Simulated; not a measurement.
## ScAs: what relativity and spin–orbit coupling change

```
CELL_PARAMETERS angstrom
0.00000 2.74350 2.74350
2.74350 0.00000 2.74350
2.74350 2.74350 0.00000
ATOMIC_POSITIONS crystal
Sc 0.00000 0.00000 0.00000
As 0.50000 0.50000 0.50000
```

Atoms are numbered in the order listed.

The cell is COD entry 9008711, as deposited and not checked against the literature; nothing was relaxed. It differs from other determinations.

One fixed cell is solved with PBE by full-potential LAPW under different relativistic treatments. Pressure is positive in compression.

Settings: a Γ-centred 10×10×10 k mesh, Fermi–Dirac smearing of 0.03 eV, basis error target 0.5 meV/atom, no spin polarisation.

| setting | P (GPa) |
| --- | --- |
| scalar-relativistic | -0.16 |
| non-relativistic | ? |
| with spin–orbit coupling | -0.17 |
| scalar-relativistic, point nuclei | -0.16 |
| scalar-relativistic, inner shells corrected to Dirac | -0.16 |

Task: Give the missing entry: row "non-relativistic", column "P (GPa)".

Result: 0.39.

Run times: 5 timed runs behind this (inputs of 2 atoms) needed 9.4 s to 1.7 min of wall time each (median 11 s), on one thread (processor not recorded). The program was a development build.
